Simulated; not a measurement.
EuAl2Ge2:

```xyz
5
Lattice="4.2140 0.0000 0.0000 -2.1070 3.6494 0.0000 0.0000 0.0000 7.3200" Properties=species:S:1:pos:R:3 pbc="T T T"
Eu    0.0000    0.0000    0.0000
Ge    2.1070    1.2165    5.3553
Ge    0.0000    2.4330    1.9647
Al    2.1070    1.2165    2.6476
Al    0.0000    2.4330    4.6724
```

Base run:

| Quantity | Value |
| --- | --- |
| Program | unnamed code |
| Functional | BLYP |
| Potentials or basis | built-in PAW |
| Cutoff | 420 eV |
| Density cutoff | 1680 eV |
| k mesh | 7 × 7 × 4 |
| Occupations | fermi-dirac, width 0.05 eV |
| Spin | collinear spin, ferromagnetic start |
| Starting moments | [7.0, 0.0, 0.0, 0.0, 0.0] μB |

Its results: band gap on the k mesh none (metal or under the smearing width); pressure 3.1 GPa; net moment 6.90 μB per cell; site moments Eu +6.75; Ge -0.02; Al -0.00 μB; largest force 0.305 eV/Å.

Question: The run is repeated on the same cell with these changes: functional from BLYP to r2SCAN; cutoff from 420 eV to 500 eV; density cutoff from 1680 eV to 2000 eV. What comes out?

Answer: Band gap on the k mesh none (metal or under the smearing width); pressure -0.9 GPa; net moment 6.95 μB per cell; site moments Eu +6.80; Ge -0.03; Al -0.01 μB; largest force 0.413 eV/Å.

Caveats: spin-orbit coupling is left out, which moves the levels of the heavy elements; without U or exact exchange the f levels are misplaced, which can close gaps and shift moments and volumes; the PAW data sets come from PBE, with cores solved anew for the run's functional, which leaves a small shift of forces and pressure; the potentials were made for another functional, which shifts forces and pressure (some runs); the magnetic or orbital state may not be the lowest (some runs).

Not every run made on this cell is shown here.

Wall time of the runs with 5 atoms in the input: BLYP band structure, 8.5 s; r2SCAN band structure, 20 s. They ran on 2 threads of AMD EPYC 9R45 (Zen 5). Launch command: `dft run input.yaml --threads 2 --pin off --max-ram 5632MiB --backend cpu --events-out ev --progress --plain --runs-dir out`. This isn't a like-for-like benchmark. The hosts were shared, and the program was a development build.
